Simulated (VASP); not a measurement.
LaSi3Ir:

```
Ir La Si
1.0
    -2.13900    2.13900    4.91500
     2.13900   -2.13900    4.91500
     2.13900    2.13900   -4.91500
Ir La Si
1 1 3
Cartesian
  0.0000 0.0000 6.4416
  0.0000 0.0000 0.0000
  0.0000 0.0000 4.0421
  2.1390 0.0000 2.5705
  0.0000 2.1390 2.5705
```

- Program: VASP 6.6.1
- Task: relaxation of cell and atoms
- Functional: PBE
- Potentials or basis: VASP PAW PBE potentials, release 64 (Ir, La, Si)
- Cutoff: 600 eV
- k mesh: 7 × 7 × 7
- Occupations: fermi-dirac, width 0.05 eV
- Spin: no spin polarisation

At the start: pressure 2.4 GPa; volume 17.99 Å³/atom.

**Question.** How do energy, volume and symmetry change on relaxing?

**Answer.** Over 12 steps the energy falls by 3.7 meV/atom and the volume is 18.27 Å³/atom (+1.6 %); space group I4mm (No. 107, to 0.05 Å).

The path:
| step | energy change (eV) | largest force (eV/Å) | pressure (GPa) | volume (Å³) |
| --- | --- | --- | --- | --- |
| 1 | 0.0000 | 0.4509 | 2.41 | 89.95 |
| 2 | 0.0046 | 0.2357 | -3.03 | 93.52 |
| 3 | -0.0164 | 0.1151 | -0.26 | 91.59 |
| 4 | -0.0178 | 0.0527 | 0.00 | 91.37 |
| 5 | -0.0178 | 0.0463 | 0.02 | 91.34 |
| 6 | -0.0181 | 0.0242 | 0.02 | 91.33 |
| 7 | -0.0182 | 0.0334 | 0.02 | 91.33 |
| 8 | -0.0183 | 0.0185 | 0.01 | 91.36 |
| 9 | -0.0183 | 0.0103 | -0.03 | 91.40 |
| 10 | -0.0183 | 0.0092 | -0.03 | 91.39 |
| 11 | -0.0183 | 0.0064 | 0.07 | 91.33 |
| 12 | -0.0183 | 0.0045 | 0.02 | 91.37 |

Final structure:
```cif
data_structure
_symmetry_space_group_name_H-M 'P 1'
_symmetry_Int_Tables_number 1
_cell_length_a 5.8066
_cell_length_b 5.8066
_cell_length_c 5.8066
_cell_angle_alpha 136.565
_cell_angle_beta 136.565
_cell_angle_gamma 63.108
_cell_volume 91.37
loop_
_atom_site_label
_atom_site_type_symbol
_atom_site_fract_x
_atom_site_fract_y
_atom_site_fract_z
_atom_site_occupancy
Ir1 Ir 0.65376 0.65376 0.00000 1
La1 La 0.99829 0.99829 0.00000 1
Si1 Si 0.41203 0.41203 0.00000 1
Si2 Si 0.26271 0.76271 0.50000 1
Si3 Si 0.76271 0.26271 0.50000 1
```

The PBE cell relaxation behind this (5 atoms in its input) took 21 min of wall time on one MPI rank of AMD EPYC 7R43 (Zen 3). Launch command: `mpirun -np 1 vasp_std > vasp.out`. The host was shared with other jobs, which can slow a run.
